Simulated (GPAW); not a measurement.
# Ge2Mo (I4/mmm) in GPAW: settings compared, part 2 of 2

GPAW 26.7.0. The steps go on from the part before.

### Step 3. Band structure, LDA

File run.py:

```python
from ase import Atoms
from ase.dft.bandgap import bandgap
from ase.io import write
from ase.units import GPa
from gpaw import GPAW, PW

atoms = Atoms(['Mo', 'Ge', 'Ge'],
              cell=[[-1.6600964644, 1.6600964644, 4.0931896642],
                    [1.6600964644, -1.6600964644, 4.0931896642],
                    [1.6600964644, 1.6600964644, -4.0931896642]],
              scaled_positions=[[0.0, 0.0, 0.0],
                                [0.33832571, 0.33832571, 0.0],
                                [0.66167429, 0.66167429, 0.0]],
              pbc=True)

calc = GPAW(mode=PW(600),
            xc='LDA',
            kpts={'size': (7, 7, 7), 'gamma': True},
            occupations={'name': 'fermi-dirac', 'width': 0.05},
            nbands=23,
            convergence={'density': 1e-05, 'energy': 1e-05},
            maxiter=150,
            txt='gpaw.txt')
atoms.calc = calc
energy = atoms.get_potential_energy()
forces = atoms.get_forces()
stress = atoms.get_stress()
calc.write('gs.gpw')
write('result.traj', atoms)
print(f'Energy: {energy:.6f} eV')
print('Forces (eV/A):')
print(forces.round(4))
print('Stress (GPa):', (stress / GPa).round(3))
print('Fermi level:', round(calc.get_fermi_level(), 4), 'eV')
print(f'Gap: {bandgap(calc)[0]:.4f} eV, direct: {bandgap(calc, direct=True)[0]:.4f} eV')

path = atoms.cell.bandpath('GXYSGZS1NPY1Z,XP', npoints=100, eps=1e-4)
bs_calc = calc.fixed_density(kpts=path, symmetry='off', nbands=35,
                             convergence={'bands': 'CBM+6.0', 'eigenstates': 1e-6}, txt='bands.txt')
bs = bs_calc.band_structure()
bs.write('bs.json')
print(f'Gap on the path: {bandgap(bs_calc)[0]:.4f} eV')
```

Potentials or basis: the program's PAW data sets (release 1.2.1) made for this functional, pw.

On the command line:

```console
OMP_NUM_THREADS=1 python run.py
```

Results (log left out):

| Item | Value |
| --- | --- |
| Free energy | -23.6395 eV |
| Pressure | -6.1 GPa |
| Largest force | 0.034 eV/Å |
| Band gap along the path | none (metal or under the smearing width) |

Forces in eV/Å, atoms in the order of the input:
```
Mo   0.000  0.000  0.000
Ge   0.000  0.000  0.034
Ge   0.000  0.000 -0.034
```

Stress tensor (GPa, compression positive):
```
-6.72  0.00  0.00
 0.00 -6.72  0.00
 0.00  0.00 -5.02
```

Levels at the corners of the path, in eV from the Fermi level:
```
point  band 7  band 8  band 9  band 10  band 11  band 12  band 13  band 14  band 15  band 16
    Γ   -4.72   -2.59   -2.29    -2.29     0.41     2.78     3.57     3.61     3.61     4.87
    X   -5.93   -5.20   -3.94    -2.64    -1.04     1.80     2.03     3.11     3.31     4.47
    Y   -5.08   -4.07   -3.97    -2.52    -1.59     1.52     1.90     1.92     4.79     5.31
    S   -6.45   -2.39   -2.21    -2.07    -0.07     1.32     3.36     3.70     4.33     4.59
    Γ   -4.72   -2.59   -2.29    -2.29     0.41     2.78     3.57     3.61     3.61     4.87
    Z   -2.82   -1.52   -0.50    -0.50    -0.38    -0.38     0.45     2.90     4.31     7.39
   S1   -6.45   -2.39   -2.21    -2.07    -0.07     1.32     3.36     3.70     4.33     4.59
    N   -4.71   -4.32   -2.25    -2.13    -0.13     1.77     2.73     3.51     3.76     6.21
    P   -5.62   -5.62   -2.64    -1.83    -1.83    -0.19     1.80     3.88     4.39     4.39
   Y1   -5.08   -4.07   -3.97    -2.52    -1.59     1.52     1.90     1.92     4.79     5.31
    Z   -2.82   -1.52   -0.50    -0.50    -0.38    -0.38     0.45     2.90     4.31     7.39
    X   -5.93   -5.20   -3.94    -2.64    -1.04     1.80     2.03     3.11     3.31     4.47
    P   -5.62   -5.62   -2.64    -1.83    -1.83    -0.19     1.80     3.88     4.39     4.39
```

Caveat: the k mesh is coarse (spacing up to 0.38 Å⁻¹), so the values aren't converged.

### Step 4. Equation of state, LDA

File run.py:

```python
from ase import Atoms
from ase.eos import EquationOfState
from ase.io import Trajectory
from ase.units import GPa
from gpaw import GPAW, PW

atoms = Atoms(['Mo', 'Ge', 'Ge'],
              cell=[[-1.6600964644, 1.6600964644, 4.0931896642],
                    [1.6600964644, -1.6600964644, 4.0931896642],
                    [1.6600964644, 1.6600964644, -4.0931896642]],
              scaled_positions=[[0.0, 0.0, 0.0],
                                [0.33832571, 0.33832571, 0.0],
                                [0.66167429, 0.66167429, 0.0]],
              pbc=True)

traj = Trajectory('eos.traj', 'w')
volumes, energies = [], []
for x in [0.94, 0.96, 0.98, 1.0, 1.02, 1.04, 1.06]:
    a = atoms.copy()
    a.set_cell(atoms.cell * x**(1 / 3), scale_atoms=True)
    calc = GPAW(mode=PW(600),
                xc='LDA',
                kpts={'size': (7, 7, 7), 'gamma': True},
                occupations={'name': 'fermi-dirac', 'width': 0.05},
                nbands=23,
                convergence={'density': 1e-05, 'energy': 1e-05},
                maxiter=150,
                txt=f'eos-{x:.2f}.txt')
    a.calc = calc
    energies.append(a.get_potential_energy(force_consistent=True))
    volumes.append(a.get_volume())
    p = -a.get_stress()[:3].mean() / GPa
    calc.write(f'eos-{x:.2f}.gpw')
    traj.write(a)
    print(f'{x:.2f} {volumes[-1]:10.4f} A^3 {energies[-1]:14.6f} eV {p:9.3f} GPa', flush=True)

v0, e0, B = EquationOfState(volumes, energies, eos='birchmurnaghan').fit()
print(f'V0 = {v0:.4f} A^3, E0 = {e0:.6f} eV, B0 = {B / GPa:.2f} GPa')
```

Potentials or basis: the program's PAW data sets (release 1.2.1) made for this functional, pw.

On the command line:

```console
OMP_NUM_THREADS=1 python run.py
```

Standard output:

```text
__  _  _
 | _ |_)|_||  |
 |__||  | ||/\| - 26.7.0

Input parameters:
  mode=PW(ecut=600.0),
  convergence={'density': 1e-05, 'energy': 1e-05},
  kpts=MonkhorstPack(size=(7, 7, 7), gamma=True),
  maxiter=150,
  nbands=23,
  occupations=Occupations(name='fermi-dirac', width=0.05),
  xc=XC(name='LDA')

Diagonalizing LCAO Hamiltonian
Converting LCAO to pw mode

       Ge

       Ge

       Mo

Atoms  # Å, Bohr magnetons
|   | symbol |         x |        y |        z |    initial magnetic moments |
|---|--------|-----------|----------|----------|-----------------------------|
| 0 |     Mo |  0.000000 | 0.000000 | 0.000000 | ( 0.0000,  0.0000,  0.0000) |
| 1 |     Ge | -0.000000 | 0.000000 | 2.713123 | ( 0.0000,  0.0000,  0.0000) |
| 2 |     Ge | -0.000000 | 0.000000 | 5.306140 | ( 0.0000,  0.0000,  0.0000) |

Unit cell  # Å
| periodic |         x |         y |         z |  lengths |     angles |
|----------|-----------|-----------|-----------|----------|------------|
|      yes | -1.626207 |  1.626207 |  4.009632 | 4.622364 | 138.803514 |
|      yes |  1.626207 | -1.626207 |  4.009632 | 4.622364 | 138.803514 |
|      yes |  1.626207 |  1.626207 | -4.009632 | 4.622364 |  59.674581 |

Number of symmetries: 16
Symmetry operations  # r_c * U_cc + t_c -> r_c
|    | kind |            matrix            |
|----|------|------------------------------|
|  0 |  σ   |  1, 1, 1,  0, 0,-1,  0,-1, 0 |
|  1 |  C4  |  1, 1, 1,  0, 0,-1, -1, 0, 0 |
|  2 |  E   |  1, 0, 0,  0, 1, 0,  0, 0, 1 |
|  3 |  σ   |  1, 0, 0,  0, 1, 0, -1,-1,-1 |
|  4 |  σ   |  0, 1, 0,  1, 0, 0,  0, 0, 1 |
|  5 |  C2  |  0, 1, 0,  1, 0, 0, -1,-1,-1 |
[... 133 lines left out ...]
xc functional:
  name: None

convergence criteria:
- Maximum integral of absolute [dens]ity change: 1e-05 electrons / valence electron
- Maximum [total energy] change in last 3 cyles: 1e-05 eV / valence electron
- Maximum integral of absolute [eigenst]ate change: 4e-08 eV^2 / valence electron
maximum number of iterations: 150

SCF iterations
|iter     | |      energy | eigst |  dens |
|---------|-|-------------|-------|-------|
|iter:   1| |  -24.549973 | +0.29 |       |
|iter:   2| |  -24.282173 | -1.98 | -1.03 |
|iter:   3| |  -23.697944 | -1.59 | -1.08 |
|iter:   4| |  -23.657008 | -2.93 | -1.50 |
|iter:   5| |  -23.647332 | -3.16 | -1.81 |
|iter:   6| |  -23.646742 | -4.57 | -2.38 |
|iter:   7| |  -23.646749 | -5.87 | -3.08 |
|iter:   8| |  -23.646746c| -7.50c| -4.03 |
|iter:   9| |  -23.646746c| -7.56c| -4.62 |
|iter:  10| |  -23.646746c| -8.79c| -5.82c|

Converged in 10 steps
Energy contributions relative to reference atoms: (reference = -224055.448466)

Energy contributions:
  Kinetic:          31.443459
  Coulomb:         -28.238731
  Zero:             -0.248191
  External:          0.000000
  Xc:              -26.601424
  Entropy:          -0.003715
  Spinorbit:         0.000000
  ----------------------------
  Free energy:     -23.648604
  Extrapolated:    -23.646746

dipole moment: (-16.704800, -16.704800, 11.305879)  # |e|*Ang

Fermi level: 12.481
Eigenvalues  # (at kpt = [0.000, 0.000, 0.000])
| band index |      eig [eV] | occ [0-2] |
|------------|---------------|-----------|
|          0 |       -48.205 |     2.000 |
|        ... |               |           |
|          2 |       -22.384 |     2.000 |
|          3 |       -22.384 |     2.000 |
|          4 |        -1.603 |     2.000 |
|          5 |         6.165 |     2.000 |
|          6 |         7.827 |     2.000 |
|          7 |         9.586 |     2.000 |
[... 8 lines left out ...]
|         16 |        17.679 |     0.000 |
|         17 |        17.679 |     0.000 |
|        ... |               |           |
|         22 |        30.308 |     0.000 |

No gap
No difference between direct/indirect transitions

Stress tensor  # eV/Ang^3
|         x |         y |         z |
|-----------|-----------|-----------|
| -0.029570 |  0.000000 | -0.000000 |
|  0.000000 | -0.029570 | -0.000000 |
| -0.000000 | -0.000000 | -0.045974 |

# Writing to eos-0.94.gpw (mode='')
```

eos-0.98.txt:

```text
SCF iterations
|iter     | |      energy | eigst |  dens |
|---------|-|-------------|-------|-------|
|iter:   1| |  -24.613686 | +0.27 |       |
|iter:   2| |  -24.319091 | -1.97 | -1.02 |
|iter:   3| |  -23.716189 | -1.57 | -1.07 |
|iter:   4| |  -23.673604 | -2.91 | -1.48 |
|iter:   5| |  -23.662627 | -3.09 | -1.78 |
[... 43 lines left out ...]
|         16 |        16.772 |     0.000 |
|         17 |        17.012 |     0.000 |
|        ... |               |           |
|         22 |        29.184 |     0.000 |

No gap
No difference between direct/indirect transitions

Stress tensor  # eV/Ang^3
|         x |        y |         z |
|-----------|----------|-----------|
|  0.020840 | 0.000000 | -0.000000 |
|  0.000000 | 0.020840 |  0.000000 |
| -0.000000 | 0.000000 |  0.008529 |

# Writing to eos-0.98.gpw (mode='')
```

Results:

```
Equilibrium volume                        : 14.53 Å³/atom
Bulk modulus at fixed shape and positions : 193 GPa
Pressure derivative of the bulk modulus   : 4.7
```

Energy against volume, from the lowest point:
| volume (Å³/atom) | energy (meV/atom) |
| --- | --- |
| 14.138 | 6.48 |
| 14.439 | 0.00 |
| 14.740 | 1.30 |
| 15.041 | 9.52 |
| 15.341 | 23.89 |
| 15.642 | 43.70 |
| 15.943 | 68.35 |

Caveat: the k mesh is coarse (spacing up to 0.38 Å⁻¹), so the values aren't converged; the cell was scaled at fixed shape and fractional positions, which overstates the stiffness of a crystal with free parameters, most of all of layers and chains.

### Step 5. For comparison

An earlier run on the cell as given: functional PBEsol; potentials or basis PAW data sets generated in the run's folder for this functional; cutoff 600 eV; basis pw; k mesh 11 × 11 × 11; occupations fermi-dirac, width 0.05 eV; no spin polarisation.

* Pressure: -2.5 GPa
* Largest force: 0.074 eV/Å
* Band gap on the k mesh: none (metal or under the smearing width)

### Step 6. Overview

```tsv
task	level	potentials or basis	k mesh	band path	band points	mesh quality	pressure (GPa)	largest force (eV/Å)
band structure	PBEsol	PAW data sets generated in the run's folder for this functional, pw	7 × 7 × 7	GXYSGZS1NPY1Z,XP	100	coarse	-2.5	0.05
band structure	LDA	the program's PAW data sets (release 1.2.1) made for this functional, pw	7 × 7 × 7	GXYSGZS1NPY1Z,XP	100	coarse	-6.1	0.03
equation of state	LDA	the program's PAW data sets (release 1.2.1) made for this functional, pw	7 × 7 × 7	-	-	coarse	-	-
single point	PBEsol	PAW data sets generated in the run's folder for this functional, pw	11 × 11 × 11	-	-	not flagged	-2.5	0.07
```

Alike in all rows: no spin polarisation; cell as given; cutoff (eV) 600; smearing fermi-dirac 0.05 eV.

Caveats: some runs use coarse meshes; the cell was scaled at fixed shape and fractional positions, which overstates the stiffness of a crystal with free parameters, most of all of layers and chains (some runs).

Absolute energies hang on the potentials; compare differences alone.
